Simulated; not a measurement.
## SrH₄N₂: 87Sr NMR of the central transition

Cell: a computed structure from the Materials Project (it need not be an observed phase), atoms as given.

```cif
data_SrH4N2
_symmetry_space_group_name_H-M 'I4_1/amd:1'
_symmetry_Int_Tables_number 141
_cell_length_a 5.4675
_cell_length_b 5.4675
_cell_length_c 10.9956
_cell_angle_alpha 90.000
_cell_angle_beta 90.000
_cell_angle_gamma 90.000
loop_
_atom_site_label
_atom_site_type_symbol
_atom_site_symmetry_multiplicity
_atom_site_Wyckoff_symbol
_atom_site_fract_x
_atom_site_fract_y
_atom_site_fract_z
Sr Sr 4 a 0.0000 0.5000 0.2500
H H 16 h 0.1471 0.5000 0.9541
N N 8 e 0.0000 0.5000 0.4881
```

One atom of each set is listed; the run and its k-mesh use a cell of 14 atoms with edges of 6.72, 6.72, 6.72 Å.

The numbers come from a DFT calculation (PBE, plane waves and PAW, scalar-relativistic, 420 eV cutoff, Γ-centred 7×7×7 k-points, Fermi–Dirac smearing 0.02 eV).

87Sr has I = 9/2 and Q = 305.0 mb (Pyykkö 2018); at 21.1 T its Larmor frequency is ν₀ = 39.1 MHz. Only the quadrupole interaction is simulated: positions count from each site's isotropic chemical shift, and shift anisotropy, dipolar and J coupling are left out.

(1) Simulate the second-order pattern (static powder, Gaussian broadening 9 kHz) of site Sr (6 N at 2.62–2.74 Å).

Results:

(1) The calculation gives C_Q = -28.9 MHz and η = 0.00, so ν_Q = 1.21 MHz and the centre of gravity lies at -762 ppm (-29.8 kHz).

offset (kHz), height and a bar:
```
   -108.8          3 
   -103.2         39 ###########
    -97.6        100 ##############################
    -92.0         88 ##########################
    -86.4         63 ###################
    -80.7         51 ###############
    -75.1         45 #############
    -69.5         41 ############
    -63.9         38 ###########
    -58.3         36 ##########
    -52.6         35 ##########
    -47.0         33 ##########
    -41.4         33 #########
    -35.8         32 #########
    -30.1         31 #########
    -24.5         31 #########
    -18.9         31 #########
    -13.3         30 #########
     -7.7         30 #########
     -2.0         29 ########
      3.6         25 #######
      9.2         25 #######
     14.8         26 #######
     20.5         27 ########
     26.1         29 ########
     31.7         32 #########
     37.3         36 ###########
     42.9         44 #############
     48.6         62 ##################
     54.2         71 #####################
     59.8         28 ########
     65.4          2
```

An axis of threefold or higher order runs through Sr, so V_zz lies along it and η is zero.

Without spin–orbit coupling (the program notes it for Sr) the gradients can shift by some per cent, and by up to a factor of two, as the program warns.

The run took 20 s of wall time (20 s of CPU time) and 0.52 GiB at its peak, on 1 thread of Arm Neoverse V1 (aarch64; 8 cores open to the job, memory cap 2.5 GiB, no GPU), a shared host with a load of 0.7 a core.
